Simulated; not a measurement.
# Al2Au: the effect of target pressure

The system is Al2Au.

```xyz
3
Lattice="0.0000 3.0000 3.0000 3.0000 0.0000 3.0000 3.0000 3.0000 0.0000" Properties=species:S:1:pos:R:3 pbc="T T T"
Au    0.0000    0.0000    0.0000
Al    4.5000    4.5000    4.5000
Al    1.5000    1.5000    1.5000
```

Alike in all runs:

| Item | Value |
| --- | --- |
| Program | unnamed code |
| Task | relaxation of cell and atoms |
| Functional | PBEsol |
| Potentials or basis | all-electron LAPW, scalar-relativistic |
| Basis error allowed | 0.002 eV/atom |
| k mesh | 8 × 8 × 8 |
| Occupations | fermi-dirac, width 0.05 eV |
| Spin | no spin polarisation |

Each run relaxes the cell or the atoms first.

```tsv
target pressure	relaxed volume (Å³/atom)
0 GPa	18.00
5 GPa	?
10 GPa	16.73
20 GPa	15.83
30 GPa	15.13
```

**Question.** What does the run with target pressure 5 GPa give?

**Answer.** Relaxed volume 17.31 Å³/atom.

Worked out: In Murnaghan's law V^(-B') rises as a straight line in P. The other rows fit best with B' = 4.2, V0 = 18.00 Å³/atom and B0 = 117 GPa, which gives 17.31 Å³/atom at 5 GPa, against the run's 17.31.

Caveats: the volume moved by over 15 % (some runs).

Runs at the PBE level aren't shown here.

Run times: 5 timed runs behind this (PBEsol cell relaxation; inputs of 3 atoms) took 7.5 to 20 s of wall time each (median 18 s), on 2 threads of Arm Neoverse V2. Launch command: `dft run input.yaml --threads 2 --pin off --max-ram 8192MiB --backend cpu --events-out ev --progress --plain --runs-dir out`. The hosts were shared, so the times are rough. The program was a development build.
